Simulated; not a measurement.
A run of the program is set up as follows.

The input input.yaml:

```yaml
crystal:
  lattice:
    - [3.99, 0.0, 0.0]
    - [0.0, 3.99, 0.0]
    - [0.0, 0.0, 5.01]
  atoms:
    - { symbol: Pb, position: [0.5, 0.0, 0.76] }
    - { symbol: Pb, position: [0.0, 0.5, 0.24] }
    - { symbol: O, position: [0.5, 0.5, 0.0] }
    - { symbol: O, position: [0.0, 0.0, 0.0] }
hamiltonian:
  xc: pbe
  pseudopotentials: { kind: paw }
kpoints:
  mp_grid: { grid: [7, 7, 6] }
scf:
  occupations: { method: gaussian, width: 0.015 }
output:
  forces: true
  stress: true
  eigenvalues: true
```

Potentials or basis: built-in PAW.

Run with:

```sh
$ dft run input.yaml --threads 2 --pin off --max-ram 5632MiB --backend cpu --events-out ev --progress --plain --runs-dir out
```

Problem. Predict the largest force.

Solution. 0.010 eV/Å.

Problem. Predict the band gap on the k mesh.

Solution. 1.41 eV, indirect (least direct gap 2.39 eV).

Problem. Estimate the pressure.

Solution. 3.0 GPa.

Forces on the atoms (eV/Å):
```
Pb   0.000  0.000  0.010
Pb   0.000  0.000 -0.010
O    0.000  0.000  0.000
O    0.000  0.000  0.000
```

Caveat: odd divisions of the mesh miss points on the zone boundary, where band edges often lie, so the gap on the mesh can be too wide; the pressure holds a Pulay correction of +0.3 GPa for the finite cutoff; spin-orbit coupling is left out, which as a rule narrows the gap of such compounds by several tenths of an eV. As with any semilocal functional, this PBE gap is likely too small.

Run time: the PBE single point behind this (4 atoms in its input) needed 4.7 s of wall time on 2 threads of Intel Xeon at 2.5 GHz (Skylake/Cascade Lake), with a peak memory of 0.39 GiB. The host was shared, and the program was a development build.
